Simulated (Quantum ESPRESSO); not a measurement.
Crystal: CaH2O2 (Portlandite).

```
Ca O H
1.0
     3.58900    0.00000    0.00000
    -1.79450    3.10817    0.00000
     0.00000    0.00000    4.91100
Ca O H
1 2 2
Direct
  0.00000 0.00000 0.00000
  0.66667 0.33333 0.23410
  0.33333 0.66667 0.76590
  0.66667 0.33333 0.42850
  0.33333 0.66667 0.57150
```

```yaml
Program: Quantum ESPRESSO 7.5
Task: single point
Functional: PBE
Potentials_or_basis: SSSP 1.3 efficiency PBE
Cutoff: 816 eV
Density_cutoff: 6531 eV
k_mesh: 9 × 9 × 6
Occupations: fermi-dirac, width 0.05 eV
Spin: no spin polarisation
```

On this cell: pressure 2.5 GPa; largest force 0.840 eV/Å; band gap on the k mesh 4.27 eV, direct.

The same run follows on a disturbed copy (atoms moved at random, drawn with an rms of 0.05 Å):

```
Ca O H
1.0
     3.58900    0.00000    0.00000
    -1.79450    3.10817    0.00000
     0.00000    0.00000    4.91100
Ca O H
1 2 2
Cartesian
  0.0065 -0.0585 -0.0617
  1.8044 0.9888 1.1667
  0.0170 2.0369 3.7810
  1.7738 1.0152 2.0738
  -0.0201 2.0597 2.7891
```

**Question.** What does the disturbed cell give?

**Answer.** The energy moves by +25.7 meV/atom; pressure 3.6 GPa; largest force 3.949 eV/Å; band gap on the k mesh 4.24 eV, direct.

Forces in eV/Å, atoms in the order of the input:
```
Ca   0.024  0.115  0.542
O    0.123 -0.122 -3.945
O   -0.083 -0.050 -1.177
H   -0.116  0.098  3.725
H    0.051 -0.041  0.856
```

Stress tensor (GPa, compression positive):
```
 1.55  0.07 -0.34
 0.07  1.20  0.58
-0.34  0.58  7.96
```

Caveats: an odd mesh through Γ misses points on the zone boundary, where band edges often lie.

Cost: of two timed runs behind this (PBE single point; inputs of 5 atoms), the shorter needed 63 s of wall time and the longer 3.8 min, on one thread of Arm Neoverse V1. Launch command: `OMP_NUM_THREADS=1 pw.x -in pw.in > pw.out`. The hosts were shared with other jobs.
